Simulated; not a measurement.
## Lu₂C₃N₆, a database entry at a rescaled volume

```xyz
11
Lattice="3.1075 1.7941 4.8482 -3.1075 1.7941 4.8482 0.0000 -3.5882 4.8482" Properties=species:S:1:pos:R:3 pbc="T T T"
Lu    0.0000    0.0000    2.4959
Lu    0.0000    0.0000   12.0488
N     1.2797    2.1676    5.9929
N    -2.5170    0.0244    5.9929
N     1.2374   -2.1920    5.9929
N     1.2374    2.1920    8.5518
N     1.2797   -2.1676    8.5518
N    -2.5170   -0.0244    8.5518
C     0.9245   -1.9870    4.8482
C     1.2585    1.7941    4.8482
C    -2.1830    0.1929    4.8482
```

Single point with PBE, no spin polarisation. Cutoff 420 eV, PAW datasets, 5×5×5 Γ-centred k mesh, fermi-dirac filling (width 0.1 eV).

Problem. Is the cell too large or too small?

Solution. The pressure is 9.7 GPa (compression positive), so with the atoms held at these fractions the cell would first expand; the forces are large, so a full relaxation may end otherwise. The principal stresses 2.4, 2.4, 24.2 GPa differ, so its shape would change too.

Problem. Metal or insulator? Give the gap.

Solution. The gap is 3.73 eV, indirect (the least direct gap found is 3.75 eV). A semilocal functional usually gives too small a gap.

Problem. Is it stable against the elements?

Solution. -0.68 eV an atom against the elements' usual phases (free molecules for gases, crystals otherwise, with no correction for O₂ or N₂), so it is bound against them; other compounds may still compete. Relaxing would lower it.

Problem. Where is the largest force?

Solution. The largest is on N8 (and as large on other atoms): 1.57 eV/Å, components (-0.74, 0.35, -1.34). It makes 167° with the line to a nearest neighbour, C9 at 1.20 Å, pointing away from it.

Origin: a database entry at a rescaled volume. Caveats: atoms or cell far from equilibrium.

The run behind this (11 atoms in its input) took 4.6 min of wall time on one thread (processor not recorded). The program was a development build.
